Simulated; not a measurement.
The elements of this relaxed crystal are hidden behind letters.

```
lattice vectors (Å)
   3.5779    0.0000    0.0000
   0.0000    3.5779    0.0000
   0.0000    0.0000    3.5779
fractional positions
X 0.5000 0.0000 0.5000
X 0.0000 0.5000 0.5000
X 0.5000 0.5000 0.0000
Z 0.0000 0.0000 0.0000
```

Method: DFT PBE, scalar-relativistic, plane waves, PAW. Cutoff 420 eV, Γ-centred 14×14×14 mesh (4-atom cell), Gaussian smearing of 0.10 eV, no spin polarisation.

| Property | Result |
| --- | --- |
| Space group | Pm-3m (No. 221) |
| Conventional cell | a = 3.578 Å |
| Volume per atom | 11.45 Å³ |
| Density | 9.02 g/cm³ |
| Formation energy | −0.28 eV/atom |
| Gap on the 14×14×14 mesh of the 4-atom cell | 0 eV (a metal) |

Energies are uncorrected and count from the elements' standard states at the same level.

Question: X is a d-block element of period 4 and Z is a p-block element of period 4. Which elements are they?

Answer: X = Ni, Z = Ge, so the formula is Ni3Ge, here in the Cu3Au (L1_2) type. Density times volume gives a mean mass of 9.02 × 11.45/1.6605 = 62.2 u per atom, and this set has 62.2 u. Among the elements that the hints allow, noble gases aside, only these give it. Ni is surrounded by 4 Ge at 2.53 Å and 8 Ni at 2.53 Å; Ge is surrounded by 12 Ni at 2.53 Å.

Trial moments died out on the coarse mesh, so the last step has no spin; another magnetic start might hold. A later test with randomly moved atoms came back to the same energy, though modes that don't fit the test's cell weren't probed.

Wall times with 4 atoms in the input, where recorded: PBE single point, 17 s; PBE cell relaxation (2 runs), 48 to 50 s each. They ran on one thread of Arm Neoverse V2. Launch command: `dft run input.yaml --threads 1 --pin off --max-ram 2560MiB --backend cpu --events-out ev --progress --plain --runs-dir out`. This isn't a like-for-like benchmark. The hosts were shared, and the program was a development build.
